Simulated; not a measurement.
The system is ScB2.

```
Sc B
1.0
     3.15000    0.00000    0.00000
    -1.57500    2.72798    0.00000
     0.00000    0.00000    3.52000
Sc B
1 2
Direct
  0.00000 0.00000 0.00000
  0.66667 0.33333 0.50000
  0.33333 0.66667 0.50000
```

| Property | Result |
| --- | --- |
| Program | unnamed code |
| Task | single point |
| Functional | PBEsol |
| Potentials or basis | all-electron LAPW, scalar-relativistic |
| Cutoff | 285 eV (chosen from the basis error) |
| Basis error allowed | 0.001 eV/atom |
| k mesh | 10 × 10 × 8 |
| Occupations | fermi-dirac, width 0.05 eV |
| Spin | no spin polarisation |

On this cell: pressure -4.9 GPa; largest force under 0.003 eV/Å; band gap on the k mesh none (metal or under the smearing width).

The same run follows on a disturbed copy (atoms moved at random, drawn with an rms of 0.05 Å):

```
Sc B
1.0
     3.15000    0.00000    0.00000
    -1.57500    2.72798    0.00000
     0.00000    0.00000    3.52000
Sc B
1 2
Cartesian
  0.0351 -0.0196 -0.0256
  1.4984 0.9396 1.7622
  0.0528 1.8035 1.7156
```

**Question.** What changes?

**Answer.** The energy (extrapolated to zero smearing) moves by +47.9 meV/atom; pressure -3.2 GPa; largest force 2.150 eV/Å; band gap on the k mesh none (metal or under the smearing width).

Forces in eV/Å, atoms in the order of the input:
```
Sc  -0.398  0.222  0.048
B    1.926 -0.894 -0.335
B   -1.528  0.672  0.288
```

Stress tensor (GPa, compression positive):
```
-2.34 -0.14 -0.02
-0.14 -3.59 -0.03
-0.02 -0.03 -3.68
```

The runs don't all hold the same shells in valence.

Timing: of two timed runs behind this (PBEsol single point; inputs of 3 atoms), the shorter took 4 s of wall time and the longer 41 s, on 2 threads of AMD EPYC 7R43 (Zen 3). Launch command: `dft run input.yaml --threads 2 --pin off --max-ram 8192MiB --backend cpu --events-out ev --progress --plain --runs-dir out`. The hosts were shared, so the times are rough. The program was a development build.
